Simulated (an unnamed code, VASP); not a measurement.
# InP: VASP beside the unnamed code

```
CELL_PARAMETERS angstrom
4.15650 0.00000 0.00000
0.00000 5.87818 0.00000
0.00000 0.00000 19.15650
ATOMIC_POSITIONS crystal
In 0.50000 0.50000 0.39151
In 0.00000 0.00000 0.50000
In 0.50000 0.50000 0.60849
P 0.00000 0.75000 0.39151
P 0.50000 0.25000 0.50000
P 0.00000 0.75000 0.60849
```

Alike in both runs: task single point; functional PBEsol; k mesh 8 × 6 × 1; occupations gaussian, width 0.05 eV; no spin polarisation.

|  | VASP | unnamed code |
| --- | --- | --- |
| version | VASP 6.6.1 | unnamed code |
| potentials or method | VASP PAW PBE potentials, release 64 (In_d, P) | scalar-relativistic, plane waves, PAW |
| plane-wave cutoff (eV) | 520 | 420 |
| valence electrons in the cell | 54 | 54 |

```tsv
	VASP	unnamed code	unnamed code less VASP
gap on the k mesh at the Fermi level (eV)	0.01	none	-
rms of the force components (eV/Å)	0.678	0.675	-0.0024
```

A gap of «none» marks a metal or a gap that the smearing closes. The functional is the same, so the differences come from potentials, cutoffs and numerics.

Caveats: the PAW data sets were made with another functional, which shifts forces and pressure a little (VASP); spin-orbit coupling is left out, which moves the levels of the heavy elements.

How long it took:

- unnamed code: 54 s of wall time on 1 thread of an AMD EPYC (Zen 3), started by `dft run input.yaml --threads 1 --pin off --max-ram 2560MiB --backend cpu --events-out ev --progress --plain --runs-dir out`.

Each time is that of a single run on a host shared with other jobs, which can slow it. A run may also have computed things that aren't shown. The unnamed code was a development build. These times show the scale of the cost.
